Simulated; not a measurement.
FeCl$_{2}$: levels along high-symmetry lines

```
Fe Cl
1.0
     1.78950    1.03317    5.84533
    -1.78950    1.03317    5.84533
     0.00000   -2.06634    5.84533
Fe Cl
1 2
Direct
  0.00000 0.00000 0.00000
  0.25000 0.25000 0.25000
  0.75000 0.75000 0.75000
```

Atoms are numbered in the order listed.

The conventional cell has a = 3.579 Å, b = 3.579 Å, c = 17.536 Å, α = 90.00°, β = 90.00°, γ = 120.00°. Fe (atom 1) is surrounded by 6 Cl at 2.53 Å. Cl (atom 2) is surrounded by 3 Fe at 2.53 Å.

The cell comes from COD entry 9009128, which wasn't checked; take it as a given geometry. It differs from other determinations.

Semilocal functionals without U often leave such compounds metallic or with too small a gap, and the real magnetic order may differ.

Other magnetic orders may lie lower; this is the state that the run reached.

Level of theory: DFT, PBE, all-electron LAPW, scalar-relativistic.

Sampling and basis: a Γ-centred 11×11×11 k mesh, Fermi–Dirac smearing of 0.05 eV, basis error target 0.5 meV/atom, spin-polarised from start moments Fe1 3 μB, ending with a cell moment of 4.00 μB.

Points in fractions of the reciprocal vectors of this cell: Γ (0, 0, 0), T (0.5, 0.5, 0.5), H2 (0.813, 0.187, 0.5), H0 (0.5, -0.187, 0.187), L (0.5, 0, 0), S0 (0.344, -0.344, 0), S2 (0.656, 0, 0.344), F (0.5, 0, 0.5). The path joins them by straight lines in the order Γ–T–H2–H0–L–Γ–S0–S2–F; legs that retrace an earlier one aren't tabulated. Energies are in eV from the Fermi level.

Is there a gap?

None at this level of theory (metallic, semimetallic, or a small gap that the functional closes).

List the levels between -8 and 6 eV at the symmetry points.


Γ spin-up: -6.21, -4.80 (×2), -3.15, -3.09 (×2), -2.57 (×2), -2.51, -1.26 (×2), 2.74, 4.81
Γ spin-down: -5.79, -3.47 (×2), -2.39 (×2), -2.33, -0.24 (×2), 0.39, 1.37 (×2), 3.27, 5.09
T spin-up: -5.44, -4.77 (×2), -3.88, -3.09 (×2), -3.01, -2.70 (×2), -1.17 (×2), 4.01, 4.92
T spin-down: -4.88, -3.72, -3.39 (×2), -2.52 (×2), -0.24 (×2), 0.37, 1.42 (×2), 4.64, 5.21
H2 spin-up: -5.61, -5.33, -5.04, -4.77, -4.40, -4.01, -3.27, -2.65, -2.61, -1.65, -1.53, 4.55
H2 spin-down: -5.27, -4.99, -4.56, -4.18, -3.49, -3.41, 0.16, 0.22, 0.49, 1.36, 1.39, 5.42
H0 spin-up: -5.61, -5.33, -5.04, -4.77, -4.40, -4.01, -3.27, -2.65, -2.61, -1.65, -1.53, 4.55
H0 spin-down: -5.27, -4.99, -4.56, -4.18, -3.49, -3.41, 0.16, 0.22, 0.49, 1.36, 1.39, 5.42
L spin-up: -5.97, -5.15, -4.92, -4.75, -3.94, -3.46, -3.39, -2.92, -2.73, -1.63, -1.39, 4.34, 5.76
L spin-down: -5.57, -4.97, -3.97, -3.74, -3.62, -3.27, -0.31, 0.30, 0.65, 1.31, 1.52, 5.21
S0 spin-up: -5.59, -5.25, -5.15, -4.71, -4.46, -4.06, -3.28, -2.63 (×2), -1.64, -1.54, 4.58
S0 spin-down: -5.25, -4.83, -4.77, -4.15, -3.53, -3.42, 0.17, 0.24, 0.48, 1.35, 1.39, 5.44
S2 spin-up: -5.59, -5.25, -5.15, -4.71, -4.46, -4.06, -3.28, -2.63 (×2), -1.64, -1.54, 4.58
S2 spin-down: -5.25, -4.83, -4.77, -4.15, -3.53, -3.42, 0.17, 0.24, 0.48, 1.35, 1.39, 5.44
F spin-up: -6.26, -5.44, -4.67, -4.52, -3.67, -3.61, -3.42, -2.91, -2.80, -1.19, -1.18, 3.49, 4.87
F spin-down: -5.90, -5.26, -3.48, -3.44, -3.41, -3.29, -0.43, 0.31, 0.64, 1.43, 1.69, 4.22, 5.11

The run behind this (3 atoms in its input) needed 3.2 min (wall time) on one thread (processor not recorded). The program was a development build.
